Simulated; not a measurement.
The system is CdS.

```
Cd S
1.0
     4.26117    0.00000    0.00000
    -2.13058    3.69028    0.00000
     0.00000    0.00000    5.80417
Cd S
1 1
Direct
  0.00000 0.00000 0.44269
  0.66667 0.33333 0.43431
```

Measurements of this composition are mostly on another form, of space group No. 186.

* Program: an electronic-structure code
* Task: relaxation of cell and atoms
* Functional: revPBE
* Dispersion: D3(BJ)
* Potentials or basis: built-in PAW
* Cutoff: 420 eV (not typed: the program's choice for these potentials)
* k mesh: 7 × 7 × 5
* Occupations: fermi-dirac, width 0.05 eV
* Spin: no spin polarisation

At the start: volume 45.64 Å³/atom.

**Question.** Where does the relaxation end?

**Answer.** It ends after 20 steps and the volume is 20.29 Å³/atom (-55.5 %); space group P-6m2 (No. 187, to 0.05 Å).

Step by step:
```csv
step,energy change (eV),largest force (eV/Å),volume (Å³)
1,0.0000,0.0006,91.27
2,-0.0070,0.0043,89.12
3,-0.0250,0.0115,83.85
4,-0.0472,0.0178,79.07
5,-0.0744,0.0240,74.60
6,-0.1060,0.0283,70.69
7,-0.1361,0.0422,66.27
8,-0.1590,0.0701,61.73
9,-0.1715,0.1455,57.07
10,-0.2089,0.0816,56.77
11,-0.2405,0.0387,54.96
12,-0.2778,0.0855,49.88
13,-0.3254,0.2626,45.46
14,-0.4104,0.2158,43.61
15,-0.4374,0.1695,38.86
16,-0.4444,0.2695,40.51
17,-0.4832,0.0192,40.36
18,-0.4841,0.0033,40.61
19,-0.4841,0.0005,40.57
20,-0.4811,0.0005,40.57
```

Final structure:
```
Cd S
1.0
     3.70158    0.00000    0.00000
    -1.85079    3.20566    0.00000
     0.00000    0.00000    3.41904
Cd S
1 1
Direct
  0.00000 0.00000 0.68854
  0.66667 0.33333 0.18846
```

Caveat: the volume moved by over 15 %; the plane-wave basis is chosen anew once the cell has moved, so the energies of steps on either side of that aren't comparable; pairwise dispersion overbinds metals, which lowers pressure and volume; the PAW data sets come from PBE, with cores solved anew for the run's functional, which leaves a small shift of forces and pressure.

Timing: the revPBE+D3(BJ) cell relaxation behind this (2 atoms in its input) needed 29 s of wall time on 2 threads of Intel Xeon 6975P-C (Granite Rapids), with a peak memory of 0.44 GiB. Command: `dft run input.yaml --threads 2 --pin off --max-ram 5632MiB --backend cpu --events-out ev --progress --plain --runs-dir out`. The host was shared, and the program was a development build.
